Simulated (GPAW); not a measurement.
TiTe2:

```
Te Ti
1.0
     3.77700    0.00000    0.00000
    -1.88850    3.27098    0.00000
     0.00000    0.00000    6.49800
Te Ti
2 1
Direct
  0.33333 0.66667 0.73720
  0.66667 0.33333 0.26280
  0.00000 0.00000 0.00000
```

| Item | Value |
| --- | --- |
| Program | GPAW 26.7.0 |
| Task | relaxation of cell and atoms |
| Functional | PBEsol |
| Dispersion | D3(BJ)+ATM |
| Potentials or basis | PAW data sets generated in the run's folder for this functional |
| Cutoff | 600 eV |
| Basis | pw |
| k mesh | 7 × 7 × 4 |
| Occupations | fermi-dirac, width 0.05 eV |
| Spin | no spin polarisation |

At the start: pressure -5.2 GPa; volume 26.76 Å³/atom.

Problem. Where does the relaxation end?

Solution. Over 9 steps the energy falls by 51.3 meV/atom and the volume is 23.50 Å³/atom (-12.2 %); space group P-3m1 (No. 164, to 0.05 Å).

The path:
| step | energy change (eV) | largest force (eV/Å) | pressure (GPa) | volume (Å³) |
| --- | --- | --- | --- | --- |
| 1 | 0.0000 | 0.1355 | -5.19 | 80.28 |
| 2 | -0.0289 | 0.0148 | -4.44 | 79.29 |
| 3 | -0.0957 | 0.6160 | 0.05 | 74.20 |
| 4 | -0.1044 | 0.5598 | -0.05 | 73.98 |
| 5 | -0.1480 | 0.0429 | 0.33 | 70.07 |
| 6 | -0.1508 | 0.0231 | -0.08 | 70.86 |
| 7 | -0.1511 | 0.0156 | -0.06 | 70.80 |
| 8 | -0.1532 | 0.0309 | 0.07 | 70.40 |
| 9 | -0.1538 | 0.0171 | 0.03 | 70.50 |

Final structure:
```
CELL_PARAMETERS angstrom
3.62597 0.00000 0.00000
-1.81298 3.14018 0.00000
0.00000 0.00000 6.19130
ATOMIC_POSITIONS crystal
Te 0.33333 0.66667 0.72146
Te 0.66667 0.33333 0.27854
Ti 0.00000 0.00000 0.00000
```

Caveat: the real-space grid changes only in steps as the cell moves.

Time and hardware: the GPAW run behind this (3 atoms in its input) took 4.2 min on one thread of Intel Xeon Platinum 8488C (Sapphire Rapids). The host was shared with other jobs.
